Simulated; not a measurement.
HgTe (P3_121)

Computed with DFT PBEsol, scalar-relativistic, plane waves, PAW.

Plane waves to 420 eV, a k mesh through Γ of 12×12×4 on the computed 6-atom cell and Gaussian smearing (0.02 eV); no spin polarisation.

The structure is relaxed at this level of theory with its symmetry kept. This form isn't the usual stable structure of the compound.

Symmetry: P3_121, No. 152, trigonal system. The conventional cell has a = 4.513 Å, b = 4.513 Å, c = 10.156 Å, α = 90.00°, β = 90.00°, γ = 120.00°. Hg (site symmetry 2) is surrounded by 4 Te at 2.74 to 3.10 Å. Te (site symmetry 2) is surrounded by 4 Hg at 2.74 to 3.10 Å.

```json
{"Volume per atom": "29.86 Å³", "Formation energy from the elements' standard states (Br, Hg as crystals; uncorrected)": "-0.107 eV/atom", "Kohn–Sham band gap": "0.35 eV, indirect from A to Γ", "Löwdin character of the top 1 eV of the valence band": "Te 5p 83 %, unprojected 6 %", "Löwdin character of the lowest 1 eV of the conduction band": "Te 5p 50 %, Hg 6s 30 %, unprojected 15 %", "Electron masses at the edge by Cartesian direction of the standard setting (m_e; degenerate bands sorted by energy; no spin-orbit coupling)": "x: 2.0; y: 2.0; z: 0.25", "Hole masses at the edge by Cartesian direction of the standard setting (m_e; degenerate bands sorted by energy; no spin-orbit coupling)": "x: 0.54; y: 0.54; z: 1.0", "Bader charges (e)": "Hg (3 in the cell) 0.07, Te (3 in the cell) -0.07"}
```

Spin-orbit coupling is left out, which matters for the bands of heavy elements.

Time and hardware: 4 of the runs behind this needed 3.1 s to 8.8 min of wall time each, on 1 to 4 threads of Arm Neoverse V1 (where recorded). Among them: PBEsol single point, 8.8 min on one thread. Launch command of the longest: `dft run input.yaml --threads 1 --pin off --max-ram 2560MiB --backend cpu --events-out ev --progress --plain --runs-dir out`. Some hosts were shared, and the program was a development build.
